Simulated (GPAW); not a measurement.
LiPd:

```
CELL_PARAMETERS angstrom
2.97700 0.00000 0.00000
0.00000 2.97700 0.00000
0.00000 0.00000 2.97700
ATOMIC_POSITIONS crystal
Pd 0.50000 0.50000 0.50000
Li 0.00000 0.00000 0.00000
```

Base run:

| Item | Value |
| --- | --- |
| Program | GPAW 26.7.0 |
| Functional | PBEsol |
| Potentials or basis | PAW data sets generated in the run's folder for this functional |
| Cutoff | 800 eV |
| Basis | pw |
| k mesh | 9 × 9 × 9 |
| Occupations | fermi-dirac, width 0.05 eV |
| Spin | no spin polarisation |
| Hubbard terms | Pd d U = 2 eV |

Its results: band gap on the k mesh none (metal or under the smearing width); pressure -2.5 GPa.

Q: The run is repeated on the same cell with these changes: hubbard terms from Pd d U = 2 eV to Pd d U = 8 eV. What comes out?

A: Band gap on the k mesh none (metal or under the smearing width); pressure -1.9 GPa.

Caveats: U without spin polarisation on a metal has little footing; the U is typed as a test and isn't derived for this compound.

Two timed runs behind this (PBEsol+U single point; inputs of 2 atoms) took 15 s of wall time each, on one thread of Arm Neoverse V2. The hosts were shared, so the times are rough.
